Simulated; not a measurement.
A 6-atom cell of H4NI (Imm2) from a materials database was relaxed with 3 functionals in a PAW code, cell and atoms free, the symmetry of the start kept (meshes: PBE-D3(BJ) 6×6×6, r2SCAN+rVV10 6×6×6, PBE-D4 6×6×6). (Simulation; spin polarisation is off.)

The PBE-D4 result:
```cif
data_structure
_symmetry_space_group_name_H-M 'Imm2'
_symmetry_Int_Tables_number 44
_cell_length_a 5.2803
_cell_length_b 7.1612
_cell_length_c 4.9911
_cell_angle_alpha 90.000
_cell_angle_beta 90.000
_cell_angle_gamma 90.000
_cell_volume 188.73
loop_
_atom_site_label
_atom_site_type_symbol
_atom_site_symmetry_multiplicity
_atom_site_Wyckoff_symbol
_atom_site_fract_x
_atom_site_fract_y
_atom_site_fract_z
_atom_site_occupancy
H1 H 4 c 0.66041 0.50000 0.36657 1
H2 H 4 d 0.00000 0.11961 0.10442 1
I1 I 2 b 0.00000 0.50000 0.01974 1
N1 N 2 a 0.00000 0.00000 0.98928 1
```

It is orthorhombic, Imm2 (No. 44); conventional cell a = 5.280 Å, b = 7.161 Å, c = 4.991 Å, 15.73 Å³ an atom. Around H lie 1 N at 1.05 Å and 1 I at 2.49 Å; around H lie 1 N at 1.03 Å and 1 I at 2.76 Å; around I lie 4 H at 2.49–2.76 Å; around N lie 4 H at 1.03–1.05 Å.

Q: How does the cell change with r2SCAN+rVV10?

A: a = 5.229 Å, b = 7.181 Å, c = 4.941 Å; the volume differs by -1.7 % from PBE-D4's. Around H lie 1 N at 1.03 Å and 1 I at 2.55 Å; around H lie 1 N at 1.02 Å and 1 I at 2.80 Å; around I lie 4 H at 2.55–2.80 Å (further sites aren't listed).

Q: What lattice does PBE-D3(BJ) give?

A: a = 5.270 Å, b = 7.157 Å, c = 4.990 Å; the volume differs by -0.3 % from PBE-D4's. Around H lie 1 N at 1.05 Å and 1 I at 2.49 Å; around H lie 1 N at 1.03 Å and 1 I at 2.76 Å; around I lie 4 H at 2.49–2.76 Å (further sites aren't listed).

Wall-clock times with 6 atoms in the input: PBE band structure, 8.6 s; PBE-D4 relaxation, 12 s; PBE-D3(BJ) relaxation, 15 s; r2SCAN+rVV10 relaxation, 55 s. They ran on 4 threads of Arm Neoverse V1. Launch command: `dft run input.yaml --threads 4 --pin off --max-ram 5529MiB --backend cpu --events-out ev --progress --plain --runs-dir out`. The times give a sense of scale, and aren't a controlled comparison. The hosts were shared, so the times are rough. The program was a development build.
